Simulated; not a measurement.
Runs of the program on TiS. Symmetry: P-6m2, No. 187, hexagonal system. Conventional cell: a = 3.267 Å, b = 3.267 Å, c = 3.217 Å, α = 90.00°, β = 90.00°, γ = 120.00°. Around Ti (site symmetry -6m2) lie 6 S at 2.48 Å. S (site symmetry -6m2) has 6 Ti at 2.48 Å as nearest neighbours. The cell comes from a database or a generator and needn't be the stable form of this composition.

```csv
task,level,potentials or basis,spin,U,k mesh,cutoff (eV),smearing,start of the occupations,double counting,hubbard projectors,optics k mesh,broadening,basis error allowed,gap on the mesh (eV),pressure (GPa),moment (μB)
band structure,PBE-PBEsol,"all-electron LAPW, scalar-relativistic","non-collinear, ferromagnetic start",-,7 × 7 × 6,264,gaussian 0.05 eV,-,-,-,-,-,0.0005 eV/atom,-,(a),0.00
optical spectrum,PBEsol+U,"all-electron LAPW, scalar-relativistic",off,Ti d U = 6.2 eV,-,264,tetrahedron,auto,fll,atomic,13 × 13 × 12,0.2 eV,0.0005 eV/atom,none,-,-
band structure,r2SCAN+D3(BJ)+U,"all-electron LAPW, scalar-relativistic",off,Ti d U = 2 eV,9 × 9 × 8,225,fermi-dirac 0.1 eV,auto,fll,ortho-atomic,-,-,0.002 eV/atom,-,-0.4,-
density of states,RPBE+D3(BJ)+ATM+U,"all-electron LAPW, non-relativistic",off,Ti d U = 5 eV,-,225,methfessel-paxton 0.025 eV,auto,amf,ortho-atomic,-,-,0.002 eV/atom,none,-25.2,-
band structure,PBEsol+D3(BJ)+U,"all-electron LAPW, inner shells corrected to Dirac's equation","collinear, ferromagnetic start",Ti d U = 2 eV,9 × 9 × 8,244,fermi-dirac 0.15 eV,auto,fll,ortho-atomic,-,-,0.001 eV/atom,-,-8.2,0.00
```

Alike in all rows: cell as given.

Q: Estimate the missing entries.

A: (a) 1.7.

Caveats: U is the effective U less J, on atomic orbitals that reach past the spheres (some runs); U without spin polarisation on a metal has little footing (some runs); pairwise dispersion overbinds metals, which lowers pressure and volume (some runs); the starting moments weren't kept (some runs); the k mesh is thin for a metal, which can move the energy by tens of meV per atom (some runs); local fields are left out (some runs); independent-particle spectra lack excitons (some runs).

A gap of «none» marks a metal or a gap under the smearing width.

Runs at the PBE level aren't shown here.

Time and hardware: 5 timed runs behind this (inputs of 2 atoms) took 12 s to 1.9 min of wall time each (median 58 s), on one thread of Intel Xeon Platinum 8375C (Ice Lake) or Intel Xeon Platinum 8488C (Sapphire Rapids). Of these: r2SCAN+D3(BJ)+U band structure, 17 s; PBE-PBEsol band structure, 58 s; PBEsol+D3(BJ)+U band structure, 95 s. Launch command: `dft run input.yaml --threads 1 --pin off --max-ram 2560MiB --backend cpu --events-out ev --progress --plain --runs-dir out`. This isn't a like-for-like benchmark. The hosts were shared with other jobs. The program was a development build.
